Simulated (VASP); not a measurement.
# BP (Cmc2_1) in VASP: notebook, part 2 of 2

VASP 6.6.1. The steps go on from the part before.

### Step 4. Single point, PBE (strain +0.0450 x Voigt [1, -1, 0, 0, 0, 0], atoms carried along)

The input, INCAR:

```
PREC = Accurate
ENCUT = 520
EDIFF = 1E-6
ISMEAR = 0
SIGMA = 0.05
LREAL = F
LASPH = T
NELM = 100
ALGO = Fast
ISIF = 2
LWAVE = F
LCHARG = F
GGA = PE
NBANDS = 16
```

The input, KPOINTS:

```
regular mesh
0
Gamma
  12 12 6
```

The input, POSCAR:

```
BP
1.0
    3.3317898398      0.0000000000      0.0000000000
   -1.6658949199      2.6369100310      0.0000000000
    0.0000000000      0.0000000000      5.2900735300
B P
2 2
Direct
    0.6666666667      0.3333333333      0.5004073400
    0.3333333333      0.6666666667      0.0004073400
    0.6666666667      0.3333333333      0.8745926600
    0.3333333333      0.6666666667      0.3745926600
```

Potentials or basis: VASP PAW PBE potentials, release 64 (B, P).

Started as:

```sh
> cat potpaw_PBE.64/B/POTCAR potpaw_PBE.64/P/POTCAR > POTCAR
> mpirun -np 1 vasp_std > vasp.out
```

OUTCAR:

```text
PREC = Accurate
   ENCUT = 520
   EDIFF = 1E-6
   ISMEAR = 0
   LREAL = F
   LASPH = T
   NELM = 100
   ISIF = 2
   GGA = PE

 ion  position               nearest neighbor table
   1  0.667  0.333  0.500-   4 1.88   3 1.98   4 2.00   4 2.00
   2  0.333  0.667  0.000-   3 1.88   4 1.98   3 2.00   3 2.00
   3  0.667  0.333  0.875-   2 1.88   1 1.98   2 2.00   2 2.00
   4  0.333  0.667  0.375-   1 1.88   2 1.98   1 2.00   1 2.00

  Warning from LATTYP: Monoclinic adjustment (A1->A3, A2->A1, A3->A2)!
  LATTYP: Found a base centered orthorhombic cell.
 ALAT       =     3.3317898398
 B/A-ratio  =     1.5828789676
 C/A-ratio  =     1.5877572669

  Lattice vectors:

 A1 = (   1.6658949199,  -2.6369100310,   0.0000000000)
 A2 = (   1.6658949199,   2.6369100310,   0.0000000000)
 A3 = (   0.0000000000,   0.0000000000,   5.2900735300)

Analysis of symmetry for initial positions (statically):
=====================================================================
 Subroutine PRICEL returns:
 Original cell was already a primitive cell.

[... 173 lines left out ...]
  ---------------------------------------------------
  free energy    TOTEN  =       -25.58903591 eV

  energy without entropy =      -25.58901345  energy(sigma->0) =      -25.58902468

 E-fermi :   8.0061     XC(G=0): -10.9281

 val. band max:        7.9544031183   @ k =   0.0000   0.0000   0.0000
 cond. band min:       8.0577197773   @ k =   0.0000   0.5000   0.0000
 fundamental gap:      0.1033166589
 Fermi energy:         8.0060614083

 k-point     1 :       0.0000    0.0000    0.0000
  band No.  band energies     occupation
      1      -8.0386      2.00000
      2      -4.8083      2.00000
      3      -1.6002      2.00000
      4       5.4936      2.00000
      5       5.8361      2.00000
      6       7.3816      2.00000
[... 433 lines left out ...]
      3      -0.7455      2.00000
      4       0.8060      2.00000
      5       1.3209      2.00000
      6       2.2849      2.00000
[... 8 lines left out ...]
     15      16.8264      0.00000
     16      17.5464      0.00000

 [... further k-points ...]
[... 5 lines left out ...]
  --------------------------------------------------------------------------------------
  -------------------------------------------------------------------------------------
  Total       -3.9921439      6.0237201      0.3939173      0.0000000      0.0000000      0.0000000
  in kB     -137.6201890    207.6542135     13.5794141      0.0000000      0.0000000      0.0000000
  external PRESSURE =      27.8711462 kB  Pullay stress =       0.0000000 kB

 VOLUME and BASIS-vectors are now :
 -----------------------------------------------------------------------------
  energy-cutoff  :      520.00
  volume of cell :       46.48
      direct lattice vectors                 reciprocal lattice vectors
     3.331789840  0.000000000  0.000000000     0.300138979  0.189615874  0.000000000
    -1.665894920  2.636910031  0.000000000     0.000000000  0.379231748  0.000000000
     0.000000000  0.000000000  5.290073530     0.000000000  0.000000000  0.189033289

 POSITION                                       TOTAL-FORCE (eV/Angst)
 -----------------------------------------------------------------------------------
      1.66589      0.87897      2.64719        -0.000000      0.721697      0.086823
     -0.00000      1.75794      0.00215         0.000000     -0.721697      0.086823
      1.66589      0.87897      4.62666         0.000000      0.743148     -0.086823
     -0.00000      1.75794      1.98162         0.000000     -0.743148     -0.086823
 -----------------------------------------------------------------------------------
    total drift:                               -0.000000      0.000000     -0.000072

  FREE ENERGIE OF THE ION-ELECTRON SYSTEM (eV)
  ---------------------------------------------------
  free  energy   TOTEN  =       -25.5890359062 eV

  energy  without entropy=      -25.5890134501  energy(sigma->0) =      -25.58902468
```

stdout:

```text
POSCAR found type information on POSCAR B P
 POSCAR found :  2 types and       4 ions
 scaLAPACK will be used
 LDA part: xc-table for (Slater+PW92), standard interpolation
 POSCAR, INCAR and KPOINTS ok, starting setup
 FFT: planning ... GRIDC
 FFT: planning ... GRID_SOFT
 FFT: planning ... GRID
 WAVECAR not read
 entering main loop
```

Run time: 1.8 min. Hardware: 1 thread of Intel Xeon Platinum 8259CL at 2.50GHz (Skylake/Cascade Lake), shared host; peak memory 0.23 GiB.

What came out:

```yaml
Free_energy: -25.5890 eV
Pressure: 2.8 GPa
Largest_force: 0.748 eV/Å
Band_gap_on_the_k_mesh: 0.10 eV, indirect (least direct gap 2.05 eV)
```

Forces on the atoms (eV/Å):
```
B    0.000  0.722  0.087
B    0.000 -0.722  0.087
P    0.000  0.743 -0.087
P    0.000 -0.743 -0.087
```

Stress tensor (GPa, compression positive):
```
-13.76   0.00   0.00
  0.00  20.77   0.00
  0.00   0.00   1.36
```

A k mesh can miss the band edges.

### Step 5. Single point, PBE (strain +0.0600 x Voigt [1, -1, 0, 0, 0, 0], atoms carried along)

The input, INCAR:

```
SYSTEM = BP
PREC = Accurate
ENCUT = 520
EDIFF = 1E-6
ISMEAR = 0
SIGMA = 0.05
LREAL = .FALSE.
LASPH = .TRUE.
NELM = 100
ALGO = Fast
ISIF = 2
LWAVE = .FALSE.
LCHARG = .TRUE.
GGA = PE
LELF = .TRUE.
LVHAR = .TRUE.
NBANDS = 16
```

The input, KPOINTS:

```
Automatic mesh
0
G
  12 12 6
  0 0 0
```

POSCAR: that of step 4 with these lines changed.

```diff
@@ -2,4 +2,4 @@
 1.0
-    3.3317898398      0.0000000000      0.0000000000
-   -1.6658949199      2.6369100310      0.0000000000
+    3.3796145743      0.0000000000      0.0000000000
+   -1.6898072872      2.5954925960      0.0000000000
     0.0000000000      0.0000000000      5.2900735300
```

Started as:

```sh
> cat potpaw_PBE.64/B/POTCAR potpaw_PBE.64/P/POTCAR > POTCAR
> mpirun -np 1 vasp_std > vasp.out
```

Wall time 1.9 min (1 thread of Intel Xeon Platinum 8259CL at 2.50GHz (Skylake/Cascade Lake), shared host); peak memory 0.23 GiB.

It converged, with:

```yaml
Free_energy: -25.4119 eV
Pressure: 3.8 GPa
Largest_force: 1.092 eV/Å
Band_gap_on_the_k_mesh: none (metal or under the smearing width)
```

Forces on the atoms (eV/Å):
```
B    0.000  1.047  0.160
B    0.000 -1.047  0.160
P    0.000  1.080 -0.160
P    0.000 -1.080 -0.160
```

Stress tensor (GPa, compression positive):
```
-17.88   0.00   0.00
  0.00  28.01   0.00
  0.00   0.00   1.41
```

Levels at points of the mesh, in eV from the Fermi level:
| k point | band 6 | band 7 | band 8 | band 9 | band 10 | band 11 |
| --- | --- | --- | --- | --- | --- | --- |
| (0.00, 0.00, 0.00) | -0.44 | -0.17 | 0.13 | 2.01 | 2.06 | 3.08 |
| (0.50, 0.00, 0.00) | -4.44 | -3.64 | -1.57 | 1.88 | 3.93 | 4.86 |
| (0.00, 0.50, 0.00) | -5.34 | -4.33 | -2.97 | -0.06 | 2.73 | 3.55 |
| (0.00, 0.00, 0.50) | -1.52 | -1.11 | -1.11 | 3.01 | 3.01 | 3.36 |
| (0.50, 0.00, 0.50) | -3.61 | -2.82 | -2.82 | 2.50 | 2.50 | 2.90 |
| (0.00, 0.50, 0.50) | -4.41 | -3.22 | -3.22 | 0.93 | 0.93 | 2.93 |

Caveat: forces of over 1 eV/Å show positions far from the minimum, so gaps and moduli don't describe the material at rest.

### Step 6. Summary

```csv
cell,further INCAR settings,gap on the mesh (eV),pressure (GPa),largest force (eV/Å)
"strain +0.0300 x Voigt [1, -1, 0, 0, 0, 0], atoms carried along",ALGO = Fast; EDIFF = 1e-06; NBANDS = 16,0.43,2.0,0.46
"strain -0.0450 x Voigt [1, -1, 0, 0, 0, 0], atoms carried along",ALGO = Fast; EDIFF = 1e-07; NBANDS = 16,0.43,2.7,0.47
"strain +0.0450 x Voigt [1, -1, 0, 0, 0, 0], atoms carried along",ALGO = Fast; EDIFF = 1e-06; NBANDS = 16,0.10,2.8,0.75
"strain +0.0600 x Voigt [1, -1, 0, 0, 0, 0], atoms carried along",ALGO = Fast; EDIFF = 1e-06; NBANDS = 16,none,3.8,1.09
```

Alike in all rows: task single point; level PBE; potentials or basis VASP PAW PBE potentials, release 64 (B, P); no spin polarisation; k mesh 12 × 12 × 6; cutoff (eV) 520; smearing gaussian 0.05 eV.

Caveats: forces of over 1 eV/Å show positions far from the minimum, so gaps and moduli don't describe the material at rest (some runs).

Total energies depend on the potentials used, so only differences within one code and one set of settings carry meaning.
